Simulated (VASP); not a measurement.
# NiH (Fm-3m) in VASP: further runs

Runs on NiH. Level: PBE. Tasks: single point, relaxation of cell and atoms.

All numbers are computed with VASP 6.6.1; they aren't measurements. Logs are shortened: lines on timing, memory, paths and dates and some standing lists are left out, and cuts for length are marked.

## 1. Starting point

Symmetry: Fm-3m, No. 225, cubic system. The conventional cell has a = 3.722 Å, b = 3.722 Å, c = 3.722 Å, α = 90.00°, β = 90.00°, γ = 90.00°. Around Ni (site symmetry m-3m) lie 6 H at 1.86 Å. Around H (site symmetry m-3m) lie 6 Ni at 1.86 Å.

The cell comes from a database or a generator and needn't be the stable form of this composition.

## 2. Single point, PBE

Contents of INCAR:

```
SYSTEM = NiH
PREC = Accurate
ENCUT = 520
EDIFF = 1E-6
ISMEAR = 0
SIGMA = 0.1
LREAL = .FALSE.
LASPH = .TRUE.
NELM = 100
ALGO = Fast
ISIF = 2
LWAVE = .FALSE.
LCHARG = .FALSE.
GGA = PE
NBANDS = 12
```

Contents of KPOINTS:

```
regular mesh
0
G
  20 20 20
  0 0 0
```

Contents of POSCAR:

```
NiH
1.0
    0.0000000000      1.8609933599      1.8609933599
    1.8609933599      0.0000000000      1.8609933599
    1.8609933599      1.8609933599      0.0000000000
Ni H
1 1
Direct
    0.0000000000      0.0000000000      0.0000000000
    0.5000000000      0.5000000000      0.5000000000
```

Potentials or basis: VASP PAW PBE potentials, release 64 (Ni, H).

The run is started by

```bash
> cat potpaw_PBE.64/Ni/POTCAR potpaw_PBE.64/H/POTCAR > POTCAR
> mpirun -np 1 vasp_std > vasp.out
```

OUTCAR:

```text
SYSTEM = NiH
   PREC = Accurate
   ENCUT = 520
   EDIFF = 1E-6
   ISMEAR = 0
   LREAL = .FALSE.
   LASPH = .TRUE.
   NELM = 100
   ISIF = 2
   GGA = PE

 ion  position               nearest neighbor table
   1  0.000  0.000  0.000-   2 1.86   2 1.86   2 1.86   2 1.86   2 1.86   2 1.86
   2  0.500  0.500  0.500-   1 1.86   1 1.86   1 1.86   1 1.86   1 1.86   1 1.86

  LATTYP: Found a face centered cubic cell.
 ALAT       =     3.7219867198

  Lattice vectors:

 A1 = (   0.0000000000,   1.8609933599,   1.8609933599)
 A2 = (   1.8609933599,   0.0000000000,   1.8609933599)
 A3 = (   1.8609933599,   1.8609933599,   0.0000000000)

Analysis of symmetry for initial positions (statically):
=====================================================================
 Subroutine PRICEL returns:
 Original cell was already a primitive cell.

 Routine SETGRP: Setting up the symmetry group for a
 face centered cubic supercell.

 Subroutine GETGRP returns: Found 48 space group operations
 (whereof 48 operations were pure point group operations)
 out of a pool of 48 trial point group operations.

The static configuration has the point symmetry O_h .

Analysis of symmetry for dynamics (positions and initial velocities):
=====================================================================
 Subroutine PRICEL returns:
 Original cell was already a primitive cell.

 Routine SETGRP: Setting up the symmetry group for a
 face centered cubic supercell.

 Subroutine GETGRP returns: Found 48 space group operations
 (whereof 48 operations were pure point group operations)
 out of a pool of 48 trial point group operations.

The dynamic configuration has the point symmetry O_h .

 Subroutine INISYM returns: Found 48 space group operations
 (whereof 48 operations are pure point group operations),
 and found     1 'primitive' translations

----------------------------------------------------------------------------------------

                                     Primitive cell

  volume of cell :      12.8903

  direct lattice vectors                    reciprocal lattice vectors
     0.000000000  1.860993360  1.860993360    -0.268673715  0.268673715  0.268673715
     1.860993360  0.000000000  1.860993360     0.268673715 -0.268673715  0.268673715
     1.860993360  1.860993360  0.000000000     0.268673715  0.268673715 -0.268673715

  length of vectors
     2.631842049  2.631842049  2.631842049     0.465356525  0.465356525  0.465356525

  position of ions in fractional coordinates (direct lattice)
     0.000000000  0.000000000  0.000000000
     0.500000000  0.500000000  0.500000000

  ion indices of the primitive-cell ions
   primitive index   ion index
                 1           1
                 2           2

----------------------------------------------------------------------------------------

 KPOINTS: regular mesh

Automatic generation of k-mesh.
 Grid dimensions read from file:
 generate k-points for:   20   20   20

 Generating k-lattice:

  Cartesian coordinates                     Fractional coordinates (reciprocal lattice)
    -0.013433686  0.013433686  0.013433686     0.050000000  0.000000000  0.000000000
     0.013433686 -0.013433686  0.013433686     0.000000000  0.050000000  0.000000000
     0.013433686  0.013433686 -0.013433686     0.000000000  0.000000000  0.050000000

  Length of vectors
     0.023267826  0.023267826  0.023267826

  Shift w.r.t. Gamma in fractional coordinates (k-lattice)
     0.000000000  0.000000000  0.000000000

 Subroutine IBZKPT returns following result:
 ===========================================

 Found    256 irreducible k-points:

 Following reciprocal coordinates:
            Coordinates               Weight
  0.000000  0.000000  0.000000      1.000000
  0.050000  0.000000  0.000000      8.000000
  0.100000  0.000000  0.000000      8.000000
  0.150000  0.000000  0.000000      8.000000
  0.200000  0.000000  0.000000      8.000000
  0.250000  0.000000  0.000000      8.000000
[... 16 lines left out ...]
 -0.400000  0.050000  0.000000     24.000000
 -0.350000  0.050000  0.000000     24.000000
 [... further k-points ...]
   k-points           NKPTS =    256   k-points in BZ     NKDIM =    256   number of bands    NBANDS=     12
   number of dos      NEDOS =    301   number of ions     NIONS =      2
   total plane-waves  NPLWV =   8000
   dimension x,y,z NGX =    20 NGY =   20 NGZ =   20
   dimension x,y,z NGXF=    40 NGYF=   40 NGZF=   40
   ions per type =               1   1
   NGX,Y,Z   is equivalent  to a cutoff of  12.63, 12.63, 12.63 a.u.
   NGXF,Y,Z  is equivalent  to a cutoff of  25.27, 25.27, 25.27 a.u.
 SYSTEM =  NiH
   PREC   = accura    normal or accurate (medium, high low for compatibility)
   ISTART =      0    job   : 0-new  1-cont  2-samecut
   ICHARG =      2    charge: 1-file 2-atom 10-const
   ISPIN  =      1    spin polarized calculation?
   LNONCOLLINEAR =      F non collinear calculations
   LSORBIT =      F    spin-orbit coupling
   LASPH  =      T    aspherical Exc in radial PAW
   ENCUT  =  520.0 eV  38.22 Ry    6.18 a.u.   4.89  4.89  4.89*2*pi/ulx,y,z
   NELM   =    100;   NELMIN=  2; NELMDL= -5     # of ELM steps
   EDIFF  = 0.1E-05   stopping-criterion for ELM
   LREAL  =      F    real-space projection
   EDIFFG = 0.1E-04   stopping-criterion for IOM
   NSW    =      0    number of steps for IOM
   IBRION =     -1    ionic relax: 0-MD 1-quasi-New 2-CG
   NFREE  =      0    steps in history (QN), initial steepest desc. (CG)
   ISIF   =      2    stress and relaxation
   ISYM   =      2    0-nonsym 1-usesym 2-fastsym
   POTIM  = 0.5000    time-step for ionic-motion
   TEBEG  =    0.0;   TEEND  =   0.0 temperature during run
   PSTRESS=    0.0 pullay stress
   NELECT =      11.0000    total number of electrons
   NUPDOWN=      -1.0000    fix difference up-down
   EMIN   =  10.00;   EMAX   =-10.00  energy-range for DOS
   EFERMI =   0.00;   METHOD = LEGACY
   ISMEAR =     0;   SIGMA  =   0.10  broadening in eV -4-tet -1-fermi 0-gaus
   EFERMI_NEDOS =   21; number of points for ismear=-14 and -15
   IALGO  =     68    algorithm
   IMIX   =      4    mixing-type and parameters
     AMIX     =   0.40;   BMIX     =  1.00
     AMIX_MAG =   1.60;   BMIX_MAG =  1.00
  volume/ion in A,a.u.               =       6.45        43.49
  Fermi-wavevector in a.u.,A,eV,Ry     =   1.552807  2.934380 32.806512  2.411211
  Thomas-Fermi vector in A             =   2.657129
   LORBIT       =      0    0 simple, 1 ext, 2 COOP (PROOUT), +10 PAW based schemes
   GGA     = PE    functional components
   LHFCALC =     F    Hartree Fock is set to
   AEXX    =    0.0000 exact exchange contribution
   IVDW    =     0    specifies the selected vdW correction
   LEPSILON=     F    determine dielectric tensor
   LRPA    =     F    only Hartree local field effects (RPA)
 non-spin polarized calculation
 RMM-DIIS sequential band-by-band and
 Gauss-broadening in eV      SIGMA  =   0.10
  energy-cutoff  :      520.00
  volume of cell :       12.89
 maximum number of plane-waves:       360
   NGX =  9   NGY =  9   NGZ =  9

 number of electron      11.0000009 magnetization

 Free energy of the ion-electron system (eV)
  ---------------------------------------------------
  ext. energy  EPLUGINS =         0.00000000
  ---------------------------------------------------
  free energy    TOTEN  =        -8.94473820 eV

  energy without entropy =       -8.94136177  energy(sigma->0) =       -8.94304999

 E-fermi :   9.0488     XC(G=0): -13.1169

 val. band max:        9.0342193241   @ k =  -0.3000   0.2000   0.0500
 cond. band min:       9.0805806145   @ k =   0.4500   0.3000   0.0000
 fundamental gap:      0.0463612904
 Fermi energy:         9.0487871240

 k-point     1 :       0.0000    0.0000    0.0000
  band No.  band energies     occupation
      1      -3.1341      2.00000
      2       7.0792      2.00000
      3       7.0792      2.00000
      4       7.0792      2.00000
      5       7.8912      2.00000
      6       7.8912      2.00000
      7      23.5281      0.00000
      8      29.9995      0.00000
      9      29.9995      0.00000
     10      29.9995      0.00000
     11      30.0793      0.00000
     12      34.9918      0.00000

 k-point     2 :       0.0500    0.0000    0.0000
  band No.  band energies     occupation
      1      -3.0534      2.00000
      2       7.0533      2.00000
      3       7.0978      2.00000
      4       7.0978      2.00000
      5       7.8798      2.00000
      6       7.8798      2.00000
      7      23.1033      0.00000
      8      29.3690      0.00000
      9      29.9253      0.00000
     10      29.9253      0.00000
     11      30.3304      0.00000
     12      35.1670      0.00000

 k-point     3 :       0.1000    0.0000    0.0000
  band No.  band energies     occupation
      1      -2.8124      2.00000
      2       6.9767      2.00000
      3       7.1460      2.00000
      4       7.1460      2.00000
      5       7.8535      2.00000
      6       7.8535      2.00000
      7      22.0072      0.00000
      8      28.0784      0.00000
      9      29.7401      0.00000
     10      29.7401      0.00000
     11      31.0748      0.00000
     12      35.5969      0.00000

 k-point     4 :       0.1500    0.0000    0.0000
  band No.  band energies     occupation
      1      -2.4160      2.00000
      2       6.8510      2.00000
      3       7.1974      2.00000
      4       7.1974      2.00000
      5       7.8394      2.00000
      6       7.8394      2.00000
      7      20.5447      0.00000
      8      26.7511      0.00000
      9      29.5172      0.00000
     10      29.5172      0.00000
     11      32.0721      0.00000
     12      35.9192      0.00000

 k-point     5 :       0.2000    0.0000    0.0000
  band No.  band energies     occupation
      1      -1.8724      2.00000
      2       6.6765      2.00000
      3       7.2097      2.00000
      4       7.2097      2.00000
      5       7.8797      2.00000
      6       7.8797      2.00000
      7      18.9409      0.00000
      8      25.5196      0.00000
      9      29.3153      0.00000
     10      29.3153      0.00000
     11      33.2037      0.00000
     12      35.5111      0.00000
[... 228 lines left out ...]
      1       2.6519      2.00000
      2       4.4145      2.00000
      3       6.8506      2.00000
      4       6.8840      2.00000
      5       8.5802      2.00000
      6       8.6045      2.00000
      7      12.7537      0.00000
      8      21.4892      0.00000
      9      28.3497      0.00000
     10      28.5092      0.00000
     11      31.7098      0.00000
     12      31.9438      0.00000

 k-point    22 :      -0.4500    0.0500    0.0000
  band No.  band energies     occupation
      1       2.4961      2.00000
      2       4.5382      2.00000
      3       6.8592      2.00000
      4       6.8836      2.00000
      5       8.5380      2.00000
      6       8.6241      2.00000
      7      12.8288      0.00000
      8      21.5174      0.00000
      9      28.0692      0.00000
     10      28.9384      0.00000
     11      31.4775      0.00000
     12      32.1212      0.00000

 k-point    23 :      -0.4000    0.0500    0.0000
  band No.  band energies     occupation
      1       1.7280      2.00000
      2       5.0849      2.00000
      3       6.8924      2.00000
      4       6.9173      2.00000
      5       8.4348      2.00000
      6       8.5768      2.00000
      7      13.3368      0.00000
      8      21.7685      0.00000
      9      27.7982      0.00000
     10      29.6978      0.00000
     11      31.1436      0.00000
     12      32.6479      0.00000

 k-point    24 :      -0.3500    0.0500    0.0000
  band No.  band energies     occupation
      1       0.8260      2.00000
      2       5.6125      2.00000
      3       6.9483      2.00000
      4       6.9818      2.00000
      5       8.2839      2.00000
      6       8.4723      2.00000
      7      14.2312      0.00000
      8      22.2311      0.00000
      9      27.6951      0.00000
     10      30.5373      0.00000
     11      31.0162      0.00000
     12      33.2479      0.00000

 [... further k-points ...]

------------------------ aborting loop because EDIFF is reached ----------------------------------------

  FORCE on cell =-STRESS in cart. coord.  units (eV):
  Direction    XX          YY          ZZ          XY          YZ          ZX
  --------------------------------------------------------------------------------------
  -------------------------------------------------------------------------------------
  Total       -0.0691669     -0.0691669     -0.0691669      0.0000000      0.0000000      0.0000000
  in kB       -8.5969524     -8.5969524     -8.5969524      0.0000000      0.0000000      0.0000000
  external PRESSURE =      -8.5969524 kB  Pullay stress =       0.0000000 kB

 VOLUME and BASIS-vectors are now :
 -----------------------------------------------------------------------------
  energy-cutoff  :      520.00
  volume of cell :       12.89
      direct lattice vectors                 reciprocal lattice vectors
     0.000000000  1.860993360  1.860993360    -0.268673715  0.268673715  0.268673715
     1.860993360  0.000000000  1.860993360     0.268673715 -0.268673715  0.268673715
     1.860993360  1.860993360  0.000000000     0.268673715  0.268673715 -0.268673715

 POSITION                                       TOTAL-FORCE (eV/Angst)
 -----------------------------------------------------------------------------------
      0.00000      0.00000      0.00000         0.000000     -0.000000      0.000000
      1.86099      1.86099      1.86099        -0.000000      0.000000      0.000000
 -----------------------------------------------------------------------------------
    total drift:                                0.000000     -0.000000      0.000000

  FREE ENERGIE OF THE ION-ELECTRON SYSTEM (eV)
  ---------------------------------------------------
  free  energy   TOTEN  =        -8.9447382032 eV

  energy  without entropy=       -8.9413617693  energy(sigma->0) =       -8.94304999
```

Wall time 28 s (1 thread of Intel Xeon Platinum 8375C at 2.90GHz (Ice Lake), shared host); peak memory 0.16 GiB.

What came out:

| Quantity | Value |
| --- | --- |
| Free energy | -8.9447 eV |
| Pressure | -0.9 GPa |
| Band gap on the k mesh | none (metal or under the smearing width) |

## 3. Relaxation of cell and atoms, PBE

Contents of INCAR:

```
  PREC = Accurate
  ENCUT = 600
  EDIFF = 1E-6
  ISMEAR = 0
  SIGMA = 0.1
  LREAL = F
  LASPH = T
  NELM = 60
  ALGO = Fast
  ISIF = 3
  LWAVE = F
  LCHARG = F
  GGA = PE
  IBRION = 2
  NSW = 100
  EDIFFG = -0.005
```

Contents of KPOINTS:

```
Automatic mesh
0
Gamma
  20 20 20
```

POSCAR is that of step 2.

Potentials or basis: VASP PAW PBE potentials, release 64 (Ni, H).

The run is started by

```bash
> cat potpaw_PBE.64/Ni/POTCAR potpaw_PBE.64/H/POTCAR > POTCAR
> mpirun -np 1 vasp_std > vasp.out
```

It took 58 s on 1 thread of Intel Xeon Platinum 8375C at 2.90GHz (Ice Lake), shared host; peak memory 0.18 GiB.

Results (log left out):

```
Free energy                            : -8.9449 eV
Relaxed volume                         : 6.45 Å³/atom
Relaxed cell                           : a = 2.632 Å, b = 2.632 Å, c = 2.632 Å, α = 60.00°, β = 60.00°, γ = 60.00°
Space group after relaxing (to 0.05 Å) : Fm-3m (No. 225)
Energy gained by relaxing              : 0.0 meV/atom
Ionic steps                            : 5
Pressure after relaxing                : 0.0 GPa
Band gap on the k mesh                 : none (metal or under the smearing width)
```

Final structure:
```
Ni H
1.0
     0.00000    1.86136    1.86136
     1.86136    0.00000    1.86136
     1.86136    1.86136    0.00000
Ni H
1 1
Direct
  0.00000 0.00000 0.00000
  0.50000 0.50000 0.50000
```

Levels at points of the mesh, in eV from the Fermi level:
| k point | band 4 | band 5 | band 6 | band 7 | band 8 | band 9 |
| --- | --- | --- | --- | --- | --- | --- |
| (0.00, 0.00, 0.00) | -1.97 | -1.16 | -1.16 | 14.47 | 20.95 | 20.95 |
| (0.50, 0.00, 0.00) | -2.20 | -0.47 | -0.47 | 3.67 | 12.60 | 20.39 |
| (0.50, 0.50, 0.00) | -0.26 | -0.26 | 0.45 | 3.60 | 10.83 | 10.83 |

(Continued in part 2 of 2.)
